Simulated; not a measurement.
Calculated gradients around a point defect for CdTe with iodine replacing Te

Defect: iodine replacing Te, cell charge +1, 54 atoms; a supercell of CdTe (zinc blende type, F-43m) built from a structure deposited in the COD (the entry's cell lengths or inner coordinates differ somewhat from later room-temperature determinations), with all atoms left at the host's positions.

Space group F-43m (No. 216); a = 19.2300 Å.

| site | Wyckoff | site symmetry | x | y | z |
| --- | --- | --- | --- | --- | --- |
| Cd1 | 16e | .3m | 0.4167 | 0.0833 | 0.4167 |
| Cd3 | 24g | 2.mm | 0.7500 | 0.0833 | 0.7500 |
| Cd5 | 48h | ..m | 0.7500 | 0.9167 | 0.5833 |
| Cd14 | 4d | -43m | 0.7500 | 0.7500 | 0.7500 |
| Cd18 | 16e | .3m | 0.0833 | 0.5833 | 0.9167 |
| I | 4a | -43m | 0.5000 | 0.0000 | 0.5000 |
| Te29 | 48h | ..m | 0.6667 | 0.0000 | 0.6667 |
| Te32 | 16e | .3m | 0.8333 | 0.8333 | 0.6667 |
| Te36 | 16e | .3m | 0.1667 | 0.6667 | 0.8333 |
| Te42 | 24f | 2.mm | 0.0000 | 0.6667 | 0.0000 |

One atom of each set is listed; the run and its k-mesh use a cell of 54 atoms with edges of 13.60, 13.60, 13.60 Å.

Computed with an electronic-structure code: DFT, PBE, plane waves and PAW, scalar-relativistic, 420 eV cutoff, Γ-centred 2×2×2 k-points, Fermi–Dirac smearing 0.01 eV, cell charge +1.

Conventions: |V_zz| ≥ |V_yy| ≥ |V_xx|, η = (V_xx − V_yy)/V_zz, C_Q = eQV_zz/h.

Moments used: Q(127I) = -688.2 mb. A dash for C_Q marks nuclei without such a moment.

**Question.** What gradients do the nuclei at and around the defect feel?

**Answer.** The run is not spin-polarised.

```json
{"site": "I", "atoms alike": "1", "distance (Å)": "0.00", "to the next image (Å)": "13.60", "V_zz (10²¹ V/m²)": "0.00", "η": "–", "C_Q (MHz)": "0"}
{"site": "Cd1", "atoms alike": "4", "distance (Å)": "2.78", "to the next image (Å)": "11.44", "V_zz (10²¹ V/m²)": "8.34", "η": "0.00", "C_Q (MHz)": "–"}
{"site": "Te29", "atoms alike": "12", "distance (Å)": "4.53", "to the next image (Å)": "9.07", "V_zz (10²¹ V/m²)": "6.16", "η": "0.14", "C_Q (MHz)": "–"}
{"site": "Cd5", "atoms alike": "12", "distance (Å)": "5.31", "to the next image (Å)": "9.48", "V_zz (10²¹ V/m²)": "-0.49", "η": "0.99", "C_Q (MHz)": "–"}
{"site": "Te42", "atoms alike": "6", "distance (Å)": "6.41", "to the next image (Å)": "10.14", "V_zz (10²¹ V/m²)": "-0.59", "η": "0.39", "C_Q (MHz)": "–"}
{"site": "Cd3", "atoms alike": "6", "distance (Å)": "6.99", "to the next image (Å)": "6.99", "V_zz (10²¹ V/m²)": "-0.89", "η": "0.34", "C_Q (MHz)": "–"}
{"site": "Te36", "atoms alike": "4", "distance (Å)": "7.85", "to the next image (Å)": "7.85", "V_zz (10²¹ V/m²)": "-1.43", "η": "0.00", "C_Q (MHz)": "–"}
{"site": "Te32", "atoms alike": "4", "distance (Å)": "7.85", "to the next image (Å)": "7.85", "V_zz (10²¹ V/m²)": "-1.20", "η": "0.00", "C_Q (MHz)": "–"}
{"site": "Cd18", "atoms alike": "4", "distance (Å)": "8.33", "to the next image (Å)": "8.33", "V_zz (10²¹ V/m²)": "0.086", "η": "0.00", "C_Q (MHz)": "–"}
{"site": "Cd14", "atoms alike": "1", "distance (Å)": "8.33", "to the next image (Å)": "8.33", "V_zz (10²¹ V/m²)": "0.00", "η": "–", "C_Q (MHz)": "–"}
```

In the pure host every site is cubic and has no gradient, so all of these come from the defect and its images.

The impurity has 4 Cd at 2.78 Å.

The defect repeats with the cell of 54 atoms, so it feels its images. Cd3, Te36, Te32, Cd18 and Cd14 lie about as near to a second image as to the first, so V_zz and η there (zeros too) aren't those beside a lone defect. A uniform background compensates the cell's charge. Without spin–orbit coupling the gradients at and beside I and Te can be off by some per cent, at some sites by more. With a gap of 0.8 eV on this mesh, small gradients can still move by 0.1 × 10²¹ V/m² or more as the k-mesh gets denser. The neighbours have not yet relaxed around the defect (largest force 0.97 eV/Å), and relaxing can change the values around it severalfold. Where η is near 1 the sign of V_zz means little.

A run of the calculation behind this (54 atoms in its input) took 4.6 min (wall time) on 4 threads of Intel Xeon at 2.5 GHz (Skylake/Cascade Lake), with a peak memory of 6.1 GiB. The command was `dft run input.yaml --threads 4 --pin off --max-ram 10240MiB --backend cpu --events-out ev --progress --plain --runs-dir out`. The machine was shared with other jobs. The program was a development build.
